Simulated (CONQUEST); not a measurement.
PIr2 under changes of volume

One of the cells (14.131 Å³/atom); the others are scaled copies at fixed shape and fractional positions:

```
Ir P
1.0
     3.91384    0.00000    0.00000
     0.00000    3.91384    0.00000
     0.00000    0.00000    5.53500
Ir P
4 2
Direct
  0.00000 0.50000 0.25000
  0.50000 0.00000 0.75000
  0.00000 0.50000 0.75000
  0.50000 0.00000 0.25000
  0.00000 0.00000 0.00000
  0.50000 0.50000 0.50000
```

- Program: CONQUEST 1.3
- Functional: PBE
- Potentials or basis: PseudoDojo NC PBE, DZP, grid of 40 × 40 × 60 points
- k mesh: 7 × 7 × 5
- Occupations: fermi-dirac, width 0.05 eV
- Spin: no spin polarisation

```csv
volume (Å³/atom),energy over the lowest point (meV/atom),pressure (GPa)
13.283,180.49,40.3
13.566,116.99,32.0
13.848,?,?
14.131,34.33,15.6
14.414,12.36,9.3
14.696,1.22,3.5
14.979,0.00,-1.8
```

Problem. What does the run at 13.848 Å³/atom give?

Solution. Energy over the lowest point 68.19 meV/atom; pressure 23.3 GPa.

Worked out: A Birch-Murnaghan fit of order 3 (a polynomial in V^(-2/3)) to the other rows has its minimum at 14.87 Å³/atom with B0 = V·E''(V) = 275 GPa and B' = 4.7. It gives 68.89 meV/atom at 13.848 Å³/atom, against the run's 68.19, and -dE/dV = 23.3 GPa, against 23.3.

Energies are extrapolated to zero smearing.

Caveats: the basis of atomic orbitals isn't converged, which shifts pressures, moduli and gaps; the run breaks the cell's symmetry a little.

Run times: 7 timed runs behind this (PBE equation of state) needed 2.2 to 2.5 min of wall time each (median 2.3 min), on one thread of Intel Xeon Platinum 8259CL (Skylake/Cascade Lake). Launch command: `Conquest`. The hosts were shared, so the times are rough.
